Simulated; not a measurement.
**Run on EuP (Fm-3m) — spin–orbit coupling in one pass over the collinear state, moments along [001]**

The calculation used an electronic-structure code, DFT, PBE, all-electron LAPW, Dirac equation with spin-orbit coupling.

Command: `dft run input.yaml --threads 3 --pin off --max-ram 6144MiB --backend cpu --events-out ev --progress --plain --runs-dir out`

The folder start holds the state saved by an earlier run of the same cell (collinear, scalar-relativistic); this run solves the spinor bands once in its potential and doesn't iterate.

```yaml
crystal:
  lattice:
    - [0.0, 2.9580733393, 2.9580733393]
    - [2.9580733393, 0.0, 2.9580733393]
    - [2.9580733393, 2.9580733393, 0.0]
  atoms:
    - { symbol: Eu, position: [0.0, 0.0, 0.0], spin: 6.4, spin_axis: [0.0, 0.0, 1.0] }
    - { symbol: P, position: [0.5, 0.5, 0.5], spin: 0.2, spin_axis: [0.0, 0.0, -1.0] }
magnetization:
  noncollinear: true
  spin_orbit: true
kpoints:
  mp_grid: { grid: [6, 6, 6] }
scf:
  occupations: { method: fermi_dirac, width: 0.05 }
hamiltonian:
  xc: pbe
  pseudopotentials: { kind: all_electron, lapw: { basis_error: 0.00025 } }
output:
  eigenvalues: false
  hubbard: { sites: [{ species: Eu, l: f }] }
checkpoint:
  read: start
  post_process_only: true
```

The program prints:

```
Warning: checkpoint.read: spin treatment differs: saved collinear, current noncollinear; the saved charge density seeds this run and the saved magnetisation is carried along the axis that this deck's starting moments share; the saved density holds an absolute magnetisation of 7.0e0 μB; saved orbitals and DFT+U occupations are not carried
Warning: checkpoint.read: magnetization.spin_orbit differs: this deck has the coupling, and the saved state was converged under scalar relativity for Eu, P (and on the j-weighted average for any other species). The pass solves this deck's Hamiltonian once at the saved density, which is not self-consistent under the coupling. Its levels lack that density's response to the spin–orbit term and to the …
settings of this run that can trade accuracy for cost: output.eigenvalues: false. Do not mix this run's numbers with those of runs without the same settings; the input reference describes each key
Eu: projections on atomic orbitals take those of the free atom 1s2 2s2 2p6 3s2 3p6 3d10 4s2 4p6 4d10 4f7 5s2 5p6 5d0 6s2, of charge +0.00 (hamiltonian.pseudopotentials.projection_atoms)
P: projections on atomic orbitals take those of the free atom 1s2 2s2 2p6 3s2 3p3, of charge +0.00 (hamiltonian.pseudopotentials.projection_atoms)
LAPW: plane waves up to 7.923 Å⁻¹, error target 2.5e-4 eV per atom; Dirac's equation on spinors; P in spheres of 1.192 Å, 13 of its electrons in bands; Eu in spheres of 1.766 Å, 33 of its electrons in bands (how accurate: hamiltonian.pseudopotentials.lapw.basis_error, Limitations)
band count auto-derived: 60 (N_el = 46.0; filled up to band 46; 56 by the electrons, moments and atoms)
Engine: dft
Pseudopotentials: kind: all_electron
Pseudopotential: Eu, LAPW, valence charge 33, lapw/all_electron/dirac/gaussian/Eu, Dirac's equation, gaussian nucleus
Pseudopotential: P, LAPW, valence charge 13, lapw/all_electron/dirac/gaussian/P, Dirac's equation, gaussian nucleus
Functional definition: PBE
  parameter kappa = 0.804
  parameter beta = 0.06672455060314922
  exchange = pbe_x(kappa = kappa, mu = beta*pi^2/3)
  correlation = pbe_c(beta = beta)
Crystal: 2 atoms, lattice volume = 51.767 Å³
Basis set: ecut = 239.18129386943625 eV, 411 PW (Γ), exchange–correlation at level 2
Bands: 60, of which v1, the nominal top of the filled ones, is band 46 counted from 1 (45 counted from 0)
Symmetry: 8 space group operations + 8 with time reversal
Magnetic group: BNS 139.537 (UNI 1197), of the structure as read, at distance tolerance 3.7e-5 Å
[...]
Functional: x = pbe(κ = 0.804, μ = 0.2195149727645171), c = pbe(β = 0.06672455060314922)
NSCF: frozen V_eff on 30 k-points
the basis was enlarged: its passes take 80.9 MiB over the memory plan, 3 of 3 planned eigensolver slots
SCF 1: post-processed at a frozen density that is not taken as self-consistent under this run
WARN: this state was not checked for a lower one beside it: the run's test of it (scf.lower_state_search) could not run behind this SCF: none is made under non-collinear spin (noncollinear)
post-processed at a frozen density that is not taken as self-consistent under this run (a non-self-consistent diagonalisation pass)
Frozen density: not held to its close: it was read across a difference from the run that saved it, as the warnings at the start of the run say
Magnetization: |M| = 6.1381 μB,  M = (+0.0000, -0.0000, +6.1381) μB
Absolute magnetization: 6.6252 μB (∫|m|)
  site 0: m = (+0.0000, +0.0000, +6.3517) μB, |m| = 6.3517 μB  (R = 1.77 Å)
  site 1: m = (+0.0000, +0.0000, -0.1863) μB, |m| = 0.1863 μB  (R = 1.19 Å)
Free energy (F): not given: this pass's two estimates of its total disagree by 1.792e-1 eV and its dr2_mag is 1.726e-3 eV, 1.809e-1 eV together, over the energy gate of 1.000e-4 eV (scf.convergence.dr2_threshold). Run an SCF of this deck for it, without checkpoint.post_process_only or, of a chain, under workflow.steps: [scf]
Harris-Foulkes:  -304603.832130 eV
Entropy (-TS):   -0.042586 eV (-21.293 meV/atom)
Fermi energy:    10.846358 eV
--- Occupation matrices: 1 shell (Löwdin-built; ε = 2.00e-2, provisional) ---
  Eu0 f_4F: site group Oh (m-3m)
  Eu0 f_4F spinor Tr n = 6.4658  λ = 0.001 0.004 0.005 0.005 0.009 0.010 0.010 0.695 0.927 0.928 0.928 0.974 0.981 0.990  [7× xz2 0.14 (T2u 0.43) G3/2u(0.56) | x(x2-3y2) 0.49 (T1u 0.74) G3/2u(0.52) | 3× z3 0.33 (T1u 0.58) G3/2u(0.65) | 3× xyz 0.21 (T2u 0.62) G3/2u(0.53)]
  Tr n, λ and their labels are of the run-group-symmetrised matrices; stabiliser: 16 of 96 elements of G0×{1,Θ} (closed), max defect 3.4e-15 at τ = 4.2e-3
settings of this run that can trade accuracy for cost: output.eigenvalues: false. Do not mix this run's numbers with those of runs without the same settings; the input reference describes each key
```

Site moments (μB): Eu1 (0.00, 0.00, 6.35); P2 (0.00, 0.00, -0.19). Cell moment 6.14 μB.

Without U a semilocal functional puts the f levels too near the Fermi level, which can change moments and the order of magnetic states; site and cell moments are spin moments. In at least one run the program's final test of stability wasn't made or came to no verdict. With open f shells a run can end in a state that isn't the lowest. None of this fixes the real material's magnetic order: only patterns that fit the cell were computed, at zero temperature, with a functional that can overstate moments.

It took 17 s on 3 threads of Arm Neoverse V1 (shared host), peak memory 0.73 GiB.
